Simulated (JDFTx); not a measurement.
## CsH under changes of volume

One of the cells (32.401 Å³/atom); the others are scaled copies at fixed shape and fractional positions:

```
Cs H
1.0
     0.00000    3.18800    3.18800
     3.18800    0.00000    3.18800
     3.18800    3.18800    0.00000
Cs H
1 1
Direct
  0.00000 0.00000 0.00000
  0.50000 0.50000 0.50000
```

```yaml
Program: JDFTx 1.7.0 (patched build)
Functional: PBEsol
Potentials_or_basis: PseudoDojo-SR-PBEsol-0.4.1-standard with smoothed tails
Cutoff: 980 eV
Density_cutoff: 7837 eV
k_mesh: 7 × 7 × 7
Occupations: fermi-dirac, width 0.05 eV
Spin: no spin polarisation
```

| volume (Å³/atom) | energy over the lowest point (meV/atom) | pressure (GPa) | gap on the mesh (eV) |
| --- | --- | --- | --- |
| 30.457 | 0.00 | 0.0 | 2.34 |
| 31.105 | 0.33 | -0.2 | 2.37 |
| 31.753 | 1.45 | -0.4 | 2.39 |
| 32.401 | 3.29 | -0.5 | 2.41 |
| 33.049 | 5.78 | -0.7 | 2.43 |
| 33.697 | 8.86 | -0.8 | 2.45 |
| 34.345 | ? | ? | ? |

Q: What does the run at 34.345 Å³/atom give?

A: Energy over the lowest point 12.47 meV/atom; pressure -1.0 GPa; gap on the mesh 2.46 eV.

Worked out: A Birch-Murnaghan fit of order 3 (a polynomial in V^(-2/3)) to the other rows has its minimum at 30.53 Å³/atom with B0 = V·E''(V) = 10.1 GPa and B' = 3.6. It gives 12.48 meV/atom at 34.345 Å³/atom, against the run's 12.47, and -dE/dV = -1.0 GPa, against -1.0. A straight line through the other rows of the gap, of slope 1.06 eV per unit of ln V (its deformation potential), extrapolates to 2.47 eV, against the run's 2.46.

Energies are extrapolated to zero smearing.

Caveats: spin-orbit coupling is left out, which moves the levels of the heavy elements; an odd mesh through Γ misses points on the zone boundary, where band edges often lie.

Run times: 7 timed runs behind this (PBEsol equation of state; inputs of 2 atoms) needed 47 to 57 s of wall time each (median 54 s), on one thread of Intel Xeon 6975P-C (Granite Rapids). Launch command: `jdftx -c 1 -i CsH.in -o CsH.out`. The hosts were shared, so the times are rough.
